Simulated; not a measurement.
CdTe, DFT, PBEsol, all-electron PAW with datasets made for the crystal, scalar-relativistic, run on 1 thread of Intel(R) Xeon(R) 6975P-C (Granite Rapids) on a shared host.

The cell is the one relaxed in the Materials Project (mp-12779), not relaxed further here; entries there can be hypothetical. The listed cell was then made from it by scaling, straining or moving an atom.

Command: `dft run input.yaml --threads 1 --pin off --max-ram 6144MiB --backend cpu --events-out ev --progress --plain --runs-dir out`

```yaml
crystal:
  lattice:
    - [4.6332671542, -0.0694990073, -0.0694990073]
    - [-2.376821483, 4.0472765617, -0.0254384022]
    - [-0.1140364827, -0.1140364827, 7.60243218]
  atoms:
    - { symbol: Cd, position: [0.3333333333, 0.6666666667, 0.00036456] }
    - { symbol: Cd, position: [0.6666666667, 0.3333333333, 0.50036456] }
    - { symbol: Te, position: [0.3333333333, 0.6666666667, 0.37463544] }
    - { symbol: Te, position: [0.6666666667, 0.3333333333, 0.87463544] }
kpoints:
  mp_grid: { grid: [8, 8, 4] }
scf:
  occupations: { method: fermi_dirac, width: 0.01 }
hamiltonian:
  xc: pbesol
  pseudopotentials: { kind: all_electron, datasets: crystal }
output:
  forces: true
  stress: true
  eigenvalues: true
  efg: { contact_densities: true }
```

Question: How large is the problem that the program sets up?

Answer: 132 irreducible k-points, 1183 plane waves at Γ, 22 bands.

Question: Estimate the wall time and the peak memory.

Answer: 38 s of wall time for 9 SCF iterations, with a peak of 1.4 GiB. Times on shared machines scatter by tens of per cent.

Question: And the same cell and mesh by PAW (frozen-core files), asked for forces, stress, eigenvalues, efg, on the same hardware?

Answer: 33 s, peak memory 0.85 GiB.
